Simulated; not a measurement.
**FeNi (P4/mmm): ferro- and antiferromagnetic starts**

```yaml
crystal:
  lattice:
    - [2.53300, 2.53300, 0.00000]
    - [0.00000, 0.00000, 3.58200]
    - [2.53300, -2.53300, 0.00000]
  atoms:
    - { symbol: Fe, position: [0.00000, 0.00000, 0.00000] }
    - { symbol: Fe, position: [0.50000, 0.00000, 0.50000] }
    - { symbol: Ni, position: [0.50000, 0.50000, 0.00000] }
    - { symbol: Ni, position: [0.00000, 0.50000, 0.50000] }
```

Geometry: a structure as deposited in COD, repeated to hold the magnetic orders; nothing is relaxed.

The runs share LDA, 10×10×10 k mesh, Fermi–Dirac smearing of 0.08 eV. PAW means the program on its default frozen-core files; LAPW is all-electron LAPW. Site moments are integrated in spheres about the atoms, whose radii differ between the methods. Start moments of the first PAW run (μB): Fe1 3, Fe2 3, Ni3 1.5, Ni4 1.5.

Energies count from the run that starts all moments parallel. Patterns list the atoms that start with 0.5 μB or more.

| start | ΔF PAW (meV/atom) | ΔF LAPW (meV/atom) | largest moment, PAW (μB) | M, PAW (μB/cell) | order at the end, PAW | P, PAW (GPa) |
| --- | --- | --- | --- | --- | --- | --- |
| Fe1↑, Fe2↑, Ni3↑, Ni4↑ | 0.0 | 0.0 | 2.61 | 6.48 | kept | -19.3 |
| Fe1↑, Fe2↓, Ni3↑, Ni4↑ | +152.6 | +152.4 | 2.12 | 0.00 | changed | -22.8 |
| Fe1↑, Fe2↓, Ni3↑, Ni4↓ | +152.6 | +152.4 | 2.12 | 0.00 | changed | -22.8 |
| Fe1↑, Fe2↑, Ni3↑, Ni4↓ | 0.0 | – | 2.61 | 6.48 | changed | -19.3 |
| Fe1↑, Fe2↑, Ni3↓, Ni4↓ | 0.0 | – | 2.61 | 6.48 | changed | -19.3 |
| no spin polarisation | ? | – | 0.00 | 0.00 | – | -32.2 |

What belongs in the row "no spin polarisation", column "ΔF PAW (meV/atom)"?

+235.7.

The lowest of these ends as follows. Site moments (μB): Fe1 2.61, Fe2 2.61, Ni3 0.68, Ni4 0.68. Cell moment 6.48 μB. Orders of other supercells weren't tried and can lie lower.

The start Fe1↑, Fe2↓, Ni3↑, Ni4↑ ends so. Site moments (μB): Fe1 2.12, Fe2 -2.12, Ni3 0.00, Ni4 0.00. Cell moment 0.00 μB.

The start Fe1↑, Fe2↓, Ni3↑, Ni4↓ ends so. Site moments (μB): Fe1 2.12, Fe2 -2.12, Ni3 0.00, Ni4 0.00. Cell moment 0.00 μB.

The PAW files were made with PBE; the program remakes their cores once for the run's functional and then keeps them frozen. This cell lies far from its zero-pressure volume, so the numbers describe the cell as given rather than the relaxed compound. The runs typed with the search for lower states off end where their start leads. The magnetic state is the one that this cell and start allow. It needn't be the compound's measured order, which may need a larger cell or be absent.

Run times: 9 timed runs behind this (inputs of 4 atoms) needed 4.6 s to 4.3 min of wall time each (median 27 s), on 2 threads of Arm Neoverse V2. Launch command: `dft run input.yaml --threads 2 --pin off --max-ram 6144MiB --backend cpu --events-out ev --progress --plain --runs-dir out`. The hosts were shared, and the program was a development build.
